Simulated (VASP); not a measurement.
# ErS: single point with PBE

ErS:

```
Er S
1.0
     0.00000    2.72100    2.72100
     2.72100    0.00000    2.72100
     2.72100    2.72100    0.00000
Er S
1 1
Direct
  0.00873 0.99934 0.98623
  0.49535 0.50822 0.50234
```

The cell isn't the ideal one: atoms moved at random, drawn with an rms of 0.05 Å.

| Property | Result |
| --- | --- |
| Program | VASP 6.6.1 |
| Task | single point |
| Functional | PBE |
| Potentials or basis | VASP PAW PBE potentials, release 64 (Er, S) |
| Cutoff | 520 eV |
| k mesh | 8 × 8 × 8 |
| Occupations | fermi-dirac, width 0.05 eV |
| Spin | collinear spin, ferromagnetic start |
| Starting moments | [3.0, 0.0] μB |
| Further INCAR settings | ALGO = Normal; EDIFF = 1e-07; NBANDS = 25 |

```
Pressure                                              : 6.2 GPa
Largest force                                         : 0.542 eV/Å
Band gap on the k mesh                                : none (metal or under the smearing width)
Net moment                                            : 2.37 μB per cell
Site moments                                          : Er +2.39; S +0.00 μB
Valence electrons inside the program's atomic spheres : Er 19.71; S 3.81
```

Forces on the atoms (eV/Å):
```
Er   0.531  0.056 -0.093
S   -0.531 -0.056  0.093
```

Stress tensor (GPa, compression positive):
```
 6.60  0.02 -0.03
 0.02  5.98 -0.01
-0.03 -0.01  5.96
```

Levels at points of the mesh, in eV from the Fermi level:
Spin up:
```csv
k point,band 13,band 14,band 15,band 16,band 17,band 18
"(0.00, 0.00, 0.00)",-1.68,-1.67,-1.48,0.83,0.85,0.86
"(0.50, 0.00, 0.00)",-2.13,-2.08,-2.04,2.94,3.99,4.34
"(0.00, 0.50, 0.00)",-2.13,-2.08,-2.04,2.93,3.98,4.34
"(0.00, 0.00, 0.50)",-2.14,-2.06,-2.03,2.94,3.99,4.34
"(0.50, 0.50, 0.50)",-2.13,-2.08,-2.04,2.94,3.98,4.34
"(0.50, 0.50, 0.00)",-2.09,-1.94,-1.79,-1.47,3.27,3.33
"(0.00, 0.50, 0.50)",-2.09,-1.93,-1.76,-1.55,3.27,3.33
"(0.50, 0.00, 0.50)",-2.09,-1.94,-1.79,-1.47,3.27,3.33
```
Spin down:
```csv
k point,band 9,band 10,band 11,band 12,band 13,band 14,band 15,band 16,band 17,band 18
"(0.00, 0.00, 0.00)",-0.86,-0.78,-0.77,-0.63,0.17,0.45,0.46,0.92,0.95,0.96
"(0.50, 0.00, 0.00)",-1.02,-0.99,-0.91,-0.88,-0.05,0.12,0.17,3.06,4.12,4.55
"(0.00, 0.50, 0.00)",-1.02,-0.99,-0.91,-0.88,-0.04,0.12,0.17,3.06,4.11,4.56
"(0.00, 0.00, 0.50)",-1.01,-1.00,-0.91,-0.86,-0.03,0.12,0.12,3.07,4.12,4.56
"(0.50, 0.50, 0.50)",-1.02,-0.99,-0.92,-0.88,-0.04,0.12,0.17,3.06,4.12,4.55
"(0.50, 0.50, 0.00)",-1.51,-0.95,-0.92,-0.86,-0.66,0.10,0.18,0.29,3.45,3.48
"(0.00, 0.50, 0.50)",-1.54,-0.95,-0.92,-0.86,-0.67,0.10,0.18,0.30,3.45,3.48
"(0.50, 0.00, 0.50)",-1.51,-0.95,-0.92,-0.86,-0.66,0.10,0.18,0.30,3.45,3.48
```

Wall time 39 min on 1 thread of Intel(R) Xeon(R) 6975P-C (Granite Rapids), with other jobs on the host, peak memory 0.59 GiB.

Caveat: the magnetic or orbital state may not be the lowest; spin-orbit coupling is left out, which moves the levels of the heavy elements; without U or exact exchange the f levels are misplaced, which can close gaps and shift moments and volumes. The state reached can hang on the start; a lower one may exist.
